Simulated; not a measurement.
**InGa3N4: symmetry broken, then relaxed**

All numbers below come from DFT PBEsol, scalar-relativistic, plane waves, PAW. Settings: plane waves to 420 eV, k-mesh 12×12×4 (Γ-centred), Gaussian smearing 0.05 eV. No spin polarisation. Energies are free energies at this smearing, counted from the undisturbed cell; pressure is positive in compression.

Reference structure (relaxed at this level; it needn't be the usual structure):

```
In Ga N
1.0
     3.26399    0.00000    0.00000
    -1.63199    2.82670    0.00000
     0.00000    0.00000   10.71344
In Ga N
1 3 4
Direct
  0.00000 0.00000 0.99786
  0.66667 0.33333 0.25936
  0.66667 0.33333 0.73802
  0.00000 0.00000 0.49855
  0.66667 0.33333 0.07984
  0.66667 0.33333 0.55610
  0.00000 0.00000 0.31671
  0.00000 0.00000 0.79536
```

The atoms are displaced (Å, in the unstrained cell):

```tsv
atom	ux	uy	uz
In1	-0.029	-0.035	-0.054
Ga2	-0.018	0.016	-0.034
Ga3	0.005	-0.059	-0.011
Ga4	0.027	-0.022	0.063
N5	-0.033	0.047	-0.030
N6	-0.023	-0.014	0.013
N7	0.017	0.061	0.045
N8	0.054	0.005	0.009
```

Cell and atoms are then relaxed.

**Question.** Does the relaxation return to the undisturbed structure?

**Answer.** Yes (up to a choice of domain or origin): same space group and volume, and an energy 0.0 meV/atom from it. The disturbance itself cost 24.4 meV/atom. The final space group reads P3m1 (tolerance 0.05 Å) and the volume changes by 0.00 %.

Final structure:

```xyz
8
Lattice="3.2639 -0.0002 0.0001 -1.6321 2.8270 0.0001 0.0004 0.0007 10.7130" Properties=species:S:1:pos:R:3 pbc="T T T"
In    0.0003    0.0009   10.6901
Ga    1.6321    0.9425    2.7788
Ga    1.6321    0.9424    7.9064
Ga    0.0003    0.0006    5.3411
N     1.6319    0.9423    0.8556
N     1.6322    0.9429    5.9576
N     1.6318    2.8269    3.3932
N     1.6319    2.8270    8.5208
```

The relaxation, step by step (energy from the first step; small jumps at an unchanged geometry come where the plane waves are selected anew for the new cell):

| step | ΔE (meV/atom) | largest force component (eV/Å) | pressure (GPa) |
| --- | --- | --- | --- |
| 1 | 0.0 | 1.168 | 0.46 |
| 2 | -19.2 | 0.429 | -0.05 |
| 3 | -24.3 | 0.049 | -0.07 |
| 4 | -24.4 | 0.075 | 0.15 |
| 5 | -24.4 | 0.003 | -0.01 |
| 6 | -24.4 | 0.003 | 0.00 |

Cost: 3 runs of about 19 core-minutes in all, on Arm Neoverse V1 (shared hosts).